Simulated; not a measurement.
# Relaxing Si₁₅C₁₇

Method: DFT PBE, scalar-relativistic, plane waves, PAW. Settings: 420 eV cutoff, 2×2×2 k-mesh, Gaussian smearing of 0.01 eV, collinear spin.

What was changed: C on a Si site (Wyckoff letter b), charge +1, atoms relaxed at the host's cell.

In a supercell of 32 atoms the defect feels its periodic images, and the cell reads as a metal on the mesh, so a level in the gap can't be told from a carrier in the bands.

Command:

```bash
dft run input.yaml --threads 4 --pin off --max-ram 10240MiB --backend cpu --events-out ev --progress --plain --runs-dir out
```

Input:

```yaml
crystal:
  lattice:
    - [6.1882403624, -1.0e-10, 0.0]
    - [-3.0941201812, -5.3591733585, 0.0]
    - [0.0, 0.0, -10.1293391981]
  atoms:
    - { symbol: C, position: [0.1666666667, 0.3333333333, 0.0637743471], spin: 0.2 }
    - { symbol: Si, position: [0.6642562333, 0.3285124666, 0.0634746759] }
    - { symbol: Si, position: [0.1714875334, 0.8357437667, 0.0634746759] }
    - { symbol: Si, position: [0.6642562333, 0.8357437667, 0.0634746759] }
    - { symbol: Si, position: [0.8341264724, 0.1670632362, 0.5616015187] }
    - { symbol: Si, position: [0.3329367638, 0.1670632362, 0.5616015187] }
    - { symbol: Si, position: [0.8333333333, 0.6666666667, 0.5615498869] }
    - { symbol: Si, position: [0.3329367638, 0.6658735276, 0.5616015187] }
    - { symbol: Si, position: [0.0013036159, 0.4986963841, 0.3067816049] }
    - { symbol: Si, position: [0.4973927681, 0.4986963841, 0.3067816049] }
    - { symbol: Si, position: [0.0013036159, 1.0026072319, 0.3067816049] }
    - { symbol: Si, position: [0.5, 1.0, 0.3133051118] }
    - { symbol: Si, position: [0.0031527001, 0.4968472999, 0.8160934644] }
    - { symbol: Si, position: [0.4936945997, 0.4968472999, 0.8160934644] }
    - { symbol: Si, position: [0.0031527001, 1.0063054003, 0.8160934644] }
    - { symbol: Si, position: [0.5, 1.0, 0.8111051213] }
    - { symbol: C, position: [0.1666666667, 0.3333333333, 0.2298095493], spin: 0.2 }
    - { symbol: C, position: [0.6658780731, 0.3317561462, 0.2505069564] }
    - { symbol: C, position: [0.1682438538, 0.8341219269, 0.2505069564] }
    - { symbol: C, position: [0.6658780731, 0.8341219269, 0.2505069564] }
    - { symbol: C, position: [0.8338073838, 0.1669036919, 0.7499185172] }
    - { symbol: C, position: [0.3330963081, 0.1669036919, 0.7499185172] }
    - { symbol: C, position: [0.8333333333, 0.6666666667, 0.757936382] }
    - { symbol: C, position: [0.3330963081, 0.6661926162, 0.7499185172] }
    - { symbol: C, position: [0.0010557762, 0.0021115525, 0.4971377858] }
    - { symbol: C, position: [0.5, 0.0, 0.5004113392] }
    - { symbol: C, position: [0.0010557762, 0.4989442238, 0.4971377858] }
    - { symbol: C, position: [0.4978884475, 0.4989442238, 0.4971377858] }
    - { symbol: C, position: [0.0146942838, 0.0293885677, 1.0063401781], spin: 0.2 }
    - { symbol: C, position: [0.5, 0.0, 0.9985521573] }
    - { symbol: C, position: [0.0146942838, 0.4853057162, 1.0063401781], spin: 0.2 }
    - { symbol: C, position: [0.4706114323, 0.4853057162, 1.0063401781], spin: 0.2 }
  host:
    lattice:
      - [3.0941201812, 0.0, 0.0]
      - [-1.5470600906, 2.6795866793, 0.0]
      - [0.0, 0.0, 10.1293391981]
    atoms:
      - { symbol: Si, position: [0.6666666667, 0.3333333333, 0.9378441878] }
      - { symbol: Si, position: [0.3333333333, 0.6666666667, 0.4378441878] }
      - { symbol: Si, position: [0.0, 0.0, 0.6878995565] }
      - { symbol: Si, position: [0.0, 0.0, 0.1878995565] }
      - { symbol: C, position: [0.6666666667, 0.3333333333, 0.7498074459] }
      - { symbol: C, position: [0.3333333333, 0.6666666667, 0.2498074459] }
      - { symbol: C, position: [0.0, 0.0, 0.5004478099] }
      - { symbol: C, position: [0.0, 0.0, 0.0004478099] }
total_charge: 1
basis:
  ecutwfc: 420
  xc_grid: 2
kpoints:
  mp_grid: { grid: [2, 2, 2], shift: [0.0, 0.0, 0.0] }
hamiltonian:
  xc: pbe
scf:
  occupations: { method: gaussian, width: 0.01 }
output:
  forces: true
  stress: false
  eigenvalues: true
  populations: true
  charged_corrections:
    defect_position: [0.16666667, 0.33333333, 0.06215581]
    epsilon: [[10.3446, 0.0, 0.0], [0.0, 10.3446, 0.0], [0.0, 0.0, 11.0257]]
  write_density: true
  write_potential: true
  elf: true
  volumetric_format: npy
magnetization:
  spin_polarized: true
relax:
  adjacent_minimum: "off"
  f_tol: 0.025
  max_steps: 45
```

F is the free energy.

Steps:

```tsv
step	F − F(1) (eV)	largest force component (eV/Å)
1	0.0000	0.350
2	-0.0080	0.213
3	-0.0110	0.050
4	-0.0109	0.095
5	-0.0110	0.050
6	-0.0109	0.096
7	-0.0111	0.004
```

Relaxed structure:

```
CELL_PARAMETERS angstrom
6.18824 0.00000 0.00000
-3.09412 -5.35917 0.00000
0.00000 0.00000 -10.12934
ATOMIC_POSITIONS crystal
C 0.16667 0.33333 0.06420
Si 0.66437 0.32874 0.06346
Si 0.17126 0.83563 0.06346
Si 0.66437 0.83563 0.06346
Si 0.83421 0.16711 0.56165
Si 0.33289 0.16711 0.56165
Si 0.83333 0.66667 0.56203
Si 0.33289 0.66579 0.56165
Si 0.00117 0.49883 0.30767
Si 0.49766 0.49883 0.30767
Si 0.00117 0.00234 0.30767
Si 0.50000 0.00000 0.31389
Si 0.00312 0.49688 0.81563
Si 0.49377 0.49688 0.81563
Si 0.00312 0.00623 0.81563
Si 0.50000 0.00000 0.81037
C 0.16667 0.33333 0.22850
C 0.66585 0.33169 0.25017
C 0.16831 0.83415 0.25017
C 0.66585 0.83415 0.25017
C 0.83385 0.16692 0.74993
C 0.33308 0.16692 0.74993
C 0.83333 0.66667 0.75804
C 0.33308 0.66615 0.74993
C 0.00101 0.00201 0.49711
C 0.50000 0.00000 0.50059
C 0.00101 0.49899 0.49711
C 0.49799 0.49899 0.49711
C 0.01539 0.03079 0.00648
C 0.50000 0.00000 0.99812
C 0.01539 0.48461 0.00648
C 0.46921 0.48461 0.00648
```

The run converged. The run took 15 s on 4 threads of AMD EPYC 9R45 96-Core Processor (Zen 5), on a shared host, peak memory 1.1 GiB.

The relaxation kept the symmetry at the defect while a level is partly filled, so a distortion that splits the level (Jahn–Teller) was held off and may lie lower. The cell is also small for a charged defect.